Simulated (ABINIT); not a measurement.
Crystal: Ba2IrO4.

```xyz
7
Lattice="-2.0165 2.0165 6.7184 2.0165 -2.0165 6.7184 2.0165 2.0165 -6.7184" Properties=species:S:1:pos:R:3 pbc="T T T"
Ir    0.0000    0.0000    0.0000
Ba    0.0000    0.0000    8.6680
Ba    0.0000    0.0000    4.7688
O     2.0165    0.0000    0.0000
O     0.0000    0.0000   11.3647
O     0.0000    0.0000    2.0720
O     0.0000    2.0165    0.0000
```

The cell is a database's computed one.

Program: ABINIT 10.8.3 (patched build). Alike in all runs: task single point; no spin polarisation; cell as given; k mesh 4 × 4 × 4; cutoff (eV) 626; smearing fermi-dirac 0.05 eV; the mesh is coarse, so values aren't converged.

Question: Order these runs on this cell by their pressure, lowest first.
A. level PBEsol; potentials or basis JTH PAW PBE v2.0
B. level PBE; potentials or basis JTH PAW PBE v2.0
C. level LDA; potentials or basis JTH PAW LDA v2.0

Answer: C (-8.3 GPa), A (-4.0 GPa), B (1.6 GPa).

Caveats: all runs use coarse meshes; this set's barium file shifts pressures by 1.5 GPa and gaps by 0.1 eV against other sets; an odd number of electrons without spin polarisation forces a metal; a magnetic or distorted state may lie lower; the atomic spheres overlap; the PAW data sets were made with another functional, which shifts forces and pressure a little (some runs).

Wall times with 7 atoms in the input: LDA single point, 2.5 min; PBE single point, 2.6 min; PBEsol single point, 2.9 min. They ran on one thread of Arm Neoverse V2. Launch command: `abinit run.abi > log 2>&1`. The times give a sense of scale, and aren't a controlled comparison. The hosts were shared with other jobs, which can slow a run.
